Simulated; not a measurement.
## From the elastic tensor of NbRu$_{3}$ to moduli and sound speeds

The calculation used DFT PBEsol, scalar-relativistic, plane waves, PAW. Plane waves to 420 eV; Γ-centred k mesh 12×12×12; Fermi-Dirac smearing of 0.15 eV. No spin polarisation.

Symmetry: Pm-3m, No. 221, cubic system. Conventional cell: a = 3.854 Å, b = 3.854 Å, c = 3.854 Å, α = 90.00°, β = 90.00°, γ = 90.00°. Around Nb (site symmetry m-3m) lie 12 Ru at 2.73 Å. Around Ru (site symmetry 4/mmm) lie 4 Nb at 2.73 Å and 8 Ru at 2.73 Å.

In a metal, frequencies and elastic constants depend on the k mesh and the smearing, soft modes and shear constants most.

Relaxed-ion constants (GPa, on the Cartesian axes of the calculation):
```
413.8 231.2 231.2   0.0   0.0   0.0
231.2 413.8 231.2   0.0   0.0   0.0
231.2 231.2 413.8   0.0   0.0   0.0
  0.0   0.0   0.0 185.2   0.0   0.0
  0.0   0.0   0.0   0.0 185.2   0.0
  0.0   0.0   0.0   0.0   0.0 185.2
```

Density 11.490 g/cm³; 4 atoms in 57.24 Å³.

The values that follow are for a polycrystal of randomly turned grains, by Hill's mean where one number stands.

With S = C⁻¹: B_V = (C11+C22+C33+2(C12+C13+C23))/9, G_V = (C11+C22+C33−C12−C13−C23+3(C44+C55+C66))/15, 1/B_R = S11+S22+S33+2(S12+S13+S23), 15/G_R = 4(S11+S22+S33−S12−S13−S23)+3(S44+S55+S66); Hill is their mean. Then v_l = √((B+4G/3)/ρ), v_t = √(G/ρ), v_m = [(2/v_t³+1/v_l³)/3]^(−1/3) and Θ = (ħ/k_B)·v_m·(6π²n/V)^(1/3) for n atoms in the volume V; E = 9BG/(3B+G), ν = (3B−2G)/(2(3B+G)) and A^U = 5G_V/G_R + B_V/B_R − 6.

| Quantity | Value |
| --- | --- |
| Bulk modulus, Voigt / Reuss / Hill | 292.0 / 292.0 / 292.0 GPa |
| Shear modulus, Voigt / Reuss / Hill | 147.6 / 131.2 / 139.4 GPa |
| Young's modulus | 361 GPa |
| Poisson ratio | 0.294 |
| Pugh ratio B/G | 2.09 (over 1.75, the rule of thumb for ductile) |
| Universal anisotropy index | 0.63 |
| Longitudinal and transverse sound speeds | 6449 and 3483 m/s |
| Debye temperature from the mean sound speed | 477 K |

Cost: 1 run of about 1.7 core-minutes, on Arm Neoverse V2 (shared hosts).